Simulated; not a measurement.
Runs of the program on AlAs. It takes space group F-43m (No. 216, cubic). Conventional cell: a = 5.661 Å, b = 5.661 Å, c = 5.661 Å, α = 90.00°, β = 90.00°, γ = 90.00°. As (site symmetry -43m) is surrounded by 4 Al at 2.45 Å. Al (site symmetry -43m) is surrounded by 4 As at 2.45 Å.

```csv
task,level,spin,k mesh,cutoff (eV),points for each segment of the path,mesh quality,gap on the mesh (eV),pressure (GPa),V0 of scaled cells (Å³/atom),B0 (GPa)
single point,r2SCAN0,"SOC, no magnetisation",4 × 4 × 4,500,-,coarse,(a),0.0,-,-
equation of state,r2SCAN0,off,4 × 4 × 4,500,-,coarse,-,-,22.68,81
equation of state,wPBEh,off,4 × 4 × 4,420,-,coarse,-,-,23.13,75
band structure,wPBEh,off,5 × 5 × 5,420,4,not flagged,2.32,1.4,-,-
equation of state,revPBE0,off,4 × 4 × 4,420,-,coarse,-,-,(b),75
band structure,revPBE0,off,5 × 5 × 5,420,4,not flagged,3.03,1.8,-,-
```

Alike in all rows: potentials or basis built-in PAW; cell as given; smearing fermi-dirac 0.05 eV.

Task: Estimate the missing entries.

Result: (a) 2.87; (b) 23.26.

Caveats: some runs use coarse meshes; the PAW data sets come from PBE, with cores solved anew for the run's functional, which leaves a small shift of forces and pressure (some runs); the thresholds are loose for stress (some runs); the k mesh misses the band edges, so the gap on the mesh is wider than the one along the path (some runs); the PAW data sets were made with another functional, which shifts forces and pressure a little (some runs); the potentials were made for another functional, which shifts forces and pressure (some runs).

A k mesh can miss the band edges, and rows without SOC leave out spin-orbit coupling on As.

Wall time of the runs with 2 atoms in the input: revPBE0 equation of state, 33 s; wPBEh equation of state, 41 s; r2SCAN0 single point with spin-orbit coupling, 54 s; r2SCAN0 equation of state, 78 s; revPBE0 band structure, 79 s; wPBEh band structure, 1.9 min. They ran on 2 threads of various AMD EPYC, Arm Neoverse and Intel Xeon processors. Each time covers all that its run computed. The hosts were shared, and the program was a development build.
